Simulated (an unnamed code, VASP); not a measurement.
# Si53WC54 (W_Si): VASP beside the unnamed code, part 2 of 2

Aim: how closely do two programs agree when they are given the same cell, functional and k mesh? Of the first pair: The structure shown is the start of the unnamed-code relaxation below; VASP solves that cell, so the two are compared at the walk's first step.

VASP 6.6.1 and the unnamed code.

So far. Step 4 (Comparison): The forces differ by 27 meV/Å r.m.s., which is 2.8 % of the r.m.s. force of 0.955 eV/Å (both taken over all components). Moments aren't recorded for both runs of this pair, so they may hold unlike magnetic states. Step 5 (unnamed code: relaxation, r2SCAN): This is the run of step 2 again, met here at its other cell.

## Step 6: VASP: single point, r2SCAN, relaxed atoms in a fixed cell, pair 2

Level of this step: r2SCAN, spin-polarised from a ferromagnetic start; plane waves and PAW (Si, C, W) (VASP).

The same cell, functional and mesh now go to VASP, with its own data sets.

Contents of INCAR:

```
SYSTEM = Si53WC54
PREC = Accurate
ENCUT = 580
EDIFF = 1E-06
NELM = 200
ISMEAR = 0
SIGMA = 0.01
LREAL = Auto
ALGO = Normal
METAGGA = R2SCAN
LASPH = .TRUE.
NBANDS = 296
ISPIN = 2
MAGMOM = 0 -0 0 0 0.01 0 0 0 0 0 0 0 0 0 0 0 0.01 0 0 0 0 0 0 0 0 0.01 0.01 0 0.01 0 0 0.01 0.01 0 0.01 0 0 0 0 0 0.01 0 0 0 0 0 0.01 0 0 0.01 0.01 0 0 0 0 0 0 0.01 -0 0 0 -0 -0 -0 -0 0 0 0 0 0 0 0 -0 0 0 0 0 0 0 -0 0.01 -0 0 0 0 0 0.01 -0.01 0 0 0 -0 -0 -0 -0 0 0 0 0 -0 0 -0 0.01 -0 0 -0 -0 0.73
LMAXMIX = 4
LORBIT = 11
LWAVE = .FALSE.
LCHARG = .FALSE.
ISIF = 2
ISYM = 0
NUPDOWN = 2
GGA_COMPAT = .FALSE.
LMIXTAU = .TRUE.
NCORE = 2
```

Contents of POSCAR:

```
Si53WC54
1.0
    9.2359949358      0.0000000000      0.0000000000
   -4.6179974679      7.9986062436      0.0000000000
    0.0000000000      0.0000000000     15.1078644000
Si C W
53 54 1
Direct
    0.1114032013      0.2214645232      0.8326532417
    0.2218885071      0.1109608530      0.3323398570
[... 2 atom lines left out ...]
    0.0028498339      0.0019101604      0.4997389094
[... 2 atom lines left out ...]
    0.2219600494      0.4445181868      0.3326192707
    0.2223479365      0.4441392728      0.6661138407
[... 7 atom lines left out ...]
    0.0019567735      0.6668586051      0.4994572457
[... 5 atom lines left out ...]
    0.3329111963      0.0000039167      0.4994949529
[... 2 atom lines left out ...]
    0.5542038413      0.4427546044      0.3302348893
    0.5546656242      0.4420194754      0.6683122424
[... 1 atom line left out ...]
    0.3309763671      0.3300389159      0.4997454634
[... 2 atom lines left out ...]
    0.5541005266      0.7788466932      0.3300890167
    0.5542127550      0.7786102634      0.6682629322
[... 1 atom line left out ...]
    0.3304779202      0.6672439519      0.4992469509
[... 2 atom lines left out ...]
    0.8883623566      0.1109172979      0.3326158338
    0.8887033943      0.1104806753      0.6661096027
[... 1 atom line left out ...]
    0.6656444401      0.0023967129      0.4992598792
[... 2 atom lines left out ...]
    0.8883267198      0.4445348918      0.3325916203
    0.8888562379      0.4439658576      0.6661795099
[... 1 atom line left out ...]
    0.6660733628      0.3309120205      0.4994682524
[... 2 atom lines left out ...]
    0.8901303413      0.7786191061      0.3302470550
    0.8908816505      0.7782059545      0.6682732551
[... 3 atom lines left out ...]
    0.9995721914      0.9999680886      0.3741242897
[... 2 atom lines left out ...]
    0.2223628052      0.1106203739      0.5417485843
[... 5 atom lines left out ...]
    0.2223359753      0.4442719029      0.5410871211
[... 2 atom lines left out ...]
    0.9994287329      0.6671736950      0.3740531506
    0.1127629403      0.8891251045      0.7092406329
[... 1 atom line left out ...]
    0.2219384418      0.7780783675      0.5417254070
[... 3 atom lines left out ...]
    0.4436879755      0.2201057762      0.7092511906
[... 1 atom line left out ...]
    0.5548526047      0.1109603100      0.5417397116
[... 2 atom lines left out ...]
    0.3329019166      0.3333041571      0.3741333216
    0.4444577736      0.5549483992      0.7081807085
    0.5543006392      0.4426900815      0.2058807101
    0.5487958128      0.4302351218      0.5447121959
[... 2 atom lines left out ...]
    0.3326876696      0.6672775045      0.3738966746
    0.4437542035      0.8891482181      0.7094446773
    0.5543190208      0.7786389252      0.2057606055
    0.5478446042      0.7850543929      0.5444729617
[... 2 atom lines left out ...]
    0.6656289607      0.0002334615      0.3739113269
[... 2 atom lines left out ...]
    0.8886762561      0.1105782501      0.5410991670
[... 2 atom lines left out ...]
    0.6656848795      0.3334831691      0.3740505451
    0.7781383428      0.5547104669      0.7084169700
[... 1 atom line left out ...]
    0.8889088725      0.4440005094      0.5411971267
[... 2 atom lines left out ...]
    0.6656501867      0.6672563992      0.3631058530
    0.7779205623      0.8883581243      0.7081638177
    0.8901637992      0.7784895720      0.2058653753
    0.9026847537      0.7841382668      0.5446983702
[... 1 atom line left out ...]
    0.6658312427      0.6669773239      0.4974688511
```

Contents of KPOINTS:

```
Points of the shifted mesh
1
Reciprocal
 0.2500000000  0.2500000000  0.2500000000 1
```

PAW data sets: Si, C and W (PBE family, release 64).

On the command line:

```console
mpirun -np 8 vasp_std
```

The log of the run:

```text
[banner, memory and clock lines left out]
running    8 mpi-ranks, on    1 nodes
[...]
[... a notice as in an earlier step ...]

 LDA part: xc-table for (None), standard interpolation
 POSCAR, INCAR and KPOINTS ok, starting setup
[...]
entering main loop
       N       E                     dE             d eps       ncg     rms          rms(c)
DAV:   1     0.120578705727E+04    0.12058E+04   -0.21856E+05  1184   0.150E+03
DAV:   2    -0.107692873776E+04   -0.22827E+04   -0.21441E+04  1448   0.259E+02
DAV:   3    -0.124376724223E+04   -0.16684E+03   -0.16456E+03  1464   0.671E+01
DAV:   4    -0.124833268186E+04   -0.45654E+01   -0.45389E+01  1440   0.128E+01
[...]
DAV:  20    -0.108575276806E+04    0.22600E-04   -0.14231E-05  1408   0.871E-03    0.452E-03
DAV:  21    -0.108575278731E+04   -0.19244E-04   -0.70616E-06  1280   0.659E-03    0.180E-03
DAV:  22    -0.108575278806E+04   -0.75267E-06   -0.29732E-07   736   0.123E-03
   1 F= -.10857528E+04 E0= -.10857528E+04  d E =-.136907E-13  mag=     2.0000
```

OUTCAR, selected parts (step 6):

```text
  FREE ENERGIE OF THE ION-ELECTRON SYSTEM (eV)
  ---------------------------------------------------
  free  energy   TOTEN  =     -1085.7527880586 eV

  energy  without entropy=    -1085.7527880586  energy(sigma->0) =    -1085.75278806

 magnetization (x)
# of ion       s       p       d       tot
------------------------------------------
    1       -0.000  -0.000   0.000  -0.000
    2       -0.000  -0.000   0.000  -0.000
    3        0.001   0.000   0.000   0.001
    4        0.000   0.000   0.000   0.000
    5        0.003   0.010   0.000   0.013
    6        0.000   0.000   0.000   0.000
    7       -0.000  -0.000   0.000  -0.000
    8        0.000  -0.000   0.000  -0.000
    9        0.000   0.000   0.000   0.000
   10        0.000   0.000   0.000   0.000
   11       -0.000  -0.000   0.000  -0.000
   12       -0.000  -0.000   0.000  -0.000
   13        0.000   0.000   0.000   0.000
[...]
--------------------------------------------------
tot          0.088   0.135   1.452   1.675
```

The run ends at a pressure of 1.12 GPa, with forces up to 0.078 eV/Å.

## Step 7: Side by side

What differs besides the data sets and the points named for the pairs above, as far as they apply: the data sets hold 442 valence electrons in the unnamed code (on its PAW soft_1 files) and 434 in VASP; site moments are counted in spheres of each program's own size. Total energies have different zeros and are not compared.

The two programs side by side:

| quantity | unnamed code | VASP | difference |
| --- | --- | --- | --- |
| total moment, fixed by the input (μB) | 2.00 | 2.00 | 0.00 |
| moment on W108 (μB) | 0.73 | 1.48 | -0.75 |

The largest component of a force difference here is 73 meV/Å. The total moments and the pattern agree; the site moments differ because the programs count them in spheres of different size.

## Step 8: Summary of results

```yaml
r_m_s_force_difference_single_point_r2scan_start_cell_pair_1: 2.8 % of the r.m.s. force
difference_in_moment_on_w108_single_point_r2scan_relaxed_atoms_in_a_fixed_cell_pair_2: -0.75 μB
r_m_s_force_difference_single_point_r2scan_relaxed_atoms_in_a_fixed_cell_pair_2: 8.7 meV/Å
```

**Reading.** The r.m.s. force difference is 2.8 % of the r.m.s. force (single point, r2SCAN, start cell, pair 1), within the 3 % picked in this series as the mark of a large difference. The data sets hold unlike numbers of valence electrons (442 in the unnamed code and 434 in VASP), so part of the differences may come from the potentials. Such differences can come from data sets, numerical settings and the points named under the comparisons, not from the functional's error against experiment.

[Lines on the potential files, build, host, timing and source positions are cut from VASP's logs without a mark.]

[Logs are printed without paths, hosts, clocks, repeated set-up lines and the standing remarks that a program may print on its own settings, such as how far it seeks lower states.]

[Hosts, paths, dates, database ids (printed as entryN), source tags and the programs' standing remarks are cut or masked in the printed files.]

[VASP runs that did not converge can be left out without a line of their own.]
